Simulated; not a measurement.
# SnP2S6: the band gap up the ladder of functionals

One table from this session's results is given with a row withheld; the runs are named, their logs left out.

The runs shown are made with an electronic-structure code. PAW datasets, plane waves. Spin-unpolarised throughout; all numbers are computed.

## The cell

The cell was relaxed beforehand with r2SCAN+rVV10.

The symmetry is R3 (No. 146, trigonal); a = 6.016 Å, c = 19.484 Å in the conventional setting, 22.62 Å³ an atom. Sn has 6 S at 2.59 Å; P has 3 S at 2.03 Å and 1 P at 2.22 Å; S has 1 P at 2.03 Å and 1 Sn at 2.59 Å.

As a file:

Space group R3:H (No. 146). a = 6.016 Å, b = 6.016 Å, c = 19.484 Å, α = 90.00°, β = 90.00°, γ = 120.00°
```tsv
atom	site	symmetry	x	y	z
Sn	3a	3.	0.3333	0.6667	0.0003
P	3a	3.	0.6667	0.3333	0.0566
P	3a	3.	0.3333	0.6667	0.2760
S	9b	1	0.9941	0.3395	0.0848
S	9b	1	0.6629	0.9869	0.2484
```

Set-up of the first run:

Input file input.yaml:

```yaml
crystal:
  lattice:
    - [3.0082436405, 1.7368102756, 6.494579868]
    - [-3.0082436405, 1.7368102756, 6.494579868]
    - [0.0, -3.4736205513, 6.4945798679]
  atoms:
    - { symbol: Sn, position: [0.3336673488, 0.3336673488, 0.3336673488] }
    - { symbol: P, position: [0.7232858177, 0.7232858177, 0.7232858177] }
    - { symbol: P, position: [0.6093657108, 0.6093657108, 0.6093657108] }
    - { symbol: S, position: [0.0788449754, 0.4302452811, 0.7452715772] }
    - { symbol: S, position: [0.4302452811, 0.7452715772, 0.0788449754] }
    - { symbol: S, position: [0.7452715772, 0.0788449754, 0.4302452811] }
    - { symbol: S, position: [0.9113128201, 0.5724324123, 0.2615400566] }
    - { symbol: S, position: [0.5724324123, 0.2615400566, 0.9113128201] }
    - { symbol: S, position: [0.2615400566, 0.9113128201, 0.5724324123] }
kpoints:
  mp_grid: { grid: [6, 6, 6] }
  band_path:
    path:
      - [[0.0, 0.0, 0.0], [-0.5, -0.5, -0.5], [-0.5, -0.2143439363477, -0.7856560636523]]
      - [[-0.2143439363477, 0.2143439363477, -0.5], [8.685000890158e-17, -5.450797694124e-17, -0.5], [0.0, 0.0, 0.0], [9.947215055621e-17, 0.3571719681739, -0.3571719681739]]
      - [[-0.3571719681739, -1.679660938422e-16, -0.6428280318261], [-0.5, -1.351561912785e-16, -0.5], [0.0, 0.0, 0.0]]
    npoints: 10
hamiltonian:
  xc: pbe
scf:
  occupations: { method: fermi_dirac, width: 0.02 }
  n_extra_bands: 6
output:
  forces: true
  stress: true
  eigenvalues: true
  write_density: true
  write_potential: true
  elf: true
  volumetric_format: npy
```

The run is started by

```sh
> dft run input.yaml --threads 8 --pin off --max-ram 12902MiB --backend cpu --events-out ev --progress --plain --runs-dir out
```

Steps of the session up to this table: PBE bands along the symmetry lines; r2SCAN; Single point with HSE06; PBE+SOC; PBE0; Single point with LDA; DDH-PBE0 at the same geometry; Single point with LC-ωPBE.

One of the session's tables, all rows but one given; the rest of the session is left out.

```
   level  gap (eV)
     PBE      1.25
  r2SCAN      1.58
   HSE06      2.16
 PBE+SOC      1.25
    PBE0      2.85
     LDA      1.07
DDH-PBE0         ?
 LC-ωPBE      7.03
```

**Question.** Estimate the row for DDH-PBE0.

**Answer.** gap (eV): 2.17. In the column «gap (eV)» it lies between HSE06 (2.16) and PBE0 (2.85).

Meshes: PBE 6×6×6, r2SCAN 6×6×6, HSE06 4×4×4, PBE+SOC 6×6×6, PBE0 4×4×4, LDA 6×6×6, DDH-PBE0 4×4×4, LC-ωPBE 4×4×4.

What this shows: The gap runs from 1.07 eV (LDA) to 7.03 eV (LC-ωPBE). PBE reaches 58 % of the HSE06 value, and r2SCAN 73 %. PBE0 lies 0.69 eV above HSE06, which differs from it by screening the long-range exchange.

Limits of these values: Warnings in the runs' records: stress scf threshold loose, stress exchange threshold loose.

Run times: 8 timed runs behind this (inputs of 9 atoms) needed 4.2 s to 2.1 min of wall time each (median 55 s), on 8 threads of Intel Xeon Platinum 8488C (Sapphire Rapids). Among them: LDA single point, 4.2 s; PBE band structure, 7 s; r2SCAN single point, 8.2 s; LC-wPBE single point, 78 s; PBE0 single point, 2 min; HSE06 single point, 2.1 min. This isn't a like-for-like benchmark. The hosts were shared, so the times are rough. The program was a development build.
